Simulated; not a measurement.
**MgBr2 under changes of volume**

One of the cells (26.232 Å³/atom); the others are scaled copies at fixed shape and fractional positions:

```
Br Mg
1.0
     3.81000    0.00000    0.00000
    -1.90500    3.29956    0.00000
     0.00000    0.00000    6.26000
Br Mg
2 1
Direct
  0.66667 0.33333 0.75000
  0.33333 0.66667 0.25000
  0.00000 0.00000 0.00000
```

```yaml
Program: an electronic-structure code
Functional: LDA
Potentials_or_basis: built-in PAW
Cutoff: "420 eV (not typed: the program's choice for these potentials)"
k_mesh: 7 × 7 × 4
Occupations: fermi-dirac, width 0.05 eV
Spin: no spin polarisation
```

```tsv
volume (Å³/atom)	energy over the lowest point (meV/atom)	pressure (GPa)	gap on the mesh (eV)	largest force (eV/Å)
24.658	0.00	-0.2	4.20	0.198
25.183	2.19	-1.1	4.11	0.303
25.707	7.17	-1.9	4.02	0.402
26.232	?	?	?	?
26.757	24.32	-3.3	3.85	0.577
27.281	35.98	-3.8	3.77	0.656
27.806	49.39	-4.3	3.70	0.729
```

Problem. What does the run at 26.232 Å³/atom give?

Solution. Energy over the lowest point 14.64 meV/atom; pressure -2.6 GPa; gap on the mesh 3.93 eV; largest force 0.493 eV/Å.

Worked out: A Birch-Murnaghan fit of order 3 (a polynomial in V^(-2/3)) to the other rows has its minimum at 24.55 Å³/atom, just outside them, with B0 = V·E''(V) = 46 GPa and B' = 4.4 at fixed shape and positions, which overstates the stiffness. It gives 14.64 meV/atom at 26.232 Å³/atom, against the run's 14.64, and -dE/dV = -2.6 GPa, against -2.6. A straight line through the other rows of the gap, of slope -4.19 eV per unit of ln V (its deformation potential), gives 3.94 eV, against the run's 3.93.

Energies are extrapolated to zero smearing.

Caveats: odd divisions of the mesh miss points on the zone boundary, where band edges often lie, so the gap on the mesh can be too wide; the cell's inner coordinates are idealised or old, which leaves forces on the atoms; the PAW data sets come from PBE, with cores solved anew for the run's functional, which leaves a small shift of forces and pressure.

Spin-orbit coupling on Br is left out.

Time and hardware: 7 timed runs behind this (LDA single point; inputs of 3 atoms) took 1.5 to 2.4 s of wall time each (median 1.7 s), on one thread of Intel Xeon at 2.3 GHz. Launch command: `dft run input.yaml --threads 1 --pin off --max-ram 3584MiB --backend cpu --events-out ev --progress --plain --runs-dir out`. The hosts were shared, and the program was a development build.
